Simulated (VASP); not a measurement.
Crystal: TiAu.

```xyz
2
Lattice="3.3812 0.0000 0.0000 0.0000 3.3812 0.0000 0.0000 0.0000 3.3812" Properties=species:S:1:pos:R:3 pbc="T T T"
Ti    1.6906    1.6906    1.6906
Au    0.0000    0.0000    0.0000
```

Measurements of this composition are mostly on another form, of space group No. 51.

The cell isn't the ideal one: Mn -> Ti on all its sites, in the parent's cell.

* Program: VASP 6.6.1
* Task: relaxation of cell and atoms
* Functional: PBE
* Potentials or basis: VASP PAW PBE potentials, release 64 (Ti_sv, Au)
* Cutoff: 600 eV
* k mesh: 6 × 6 × 6
* Occupations: gaussian, width 0.1 eV
* Spin: no spin polarisation

At the start: pressure -11.7 GPa; volume 19.33 Å³/atom.

Task: How do energy, volume and symmetry change on relaxing?

Result: Over 3 steps the energy falls by 79.0 meV/atom and the volume is 17.41 Å³/atom (-9.9 %); space group Pm-3m (No. 221, to 0.05 Å).

Step by step:
```tsv
step	energy change (eV)	largest force (eV/Å)	pressure (GPa)	volume (Å³)
1	0.0000	0.0000	-11.67	38.65
2	0.0269	0.0000	18.94	31.30
3	-0.1580	0.0000	-0.30	34.82
```

Final structure:
```
Ti Au
1.0
     3.26553    0.00000    0.00000
     0.00000    3.26553    0.00000
     0.00000    0.00000    3.26553
Ti Au
1 1
Direct
  0.50000 0.50000 0.50000
  0.00000 0.00000 0.00000
```

Timing: the PBE cell relaxation behind this (2 atoms in its input) needed 27 s of wall time on one MPI rank of Intel Xeon Platinum 8375C (Ice Lake). The command was `mpirun -np 1 vasp_std > vasp.out`. The host was shared, so the time is rough.
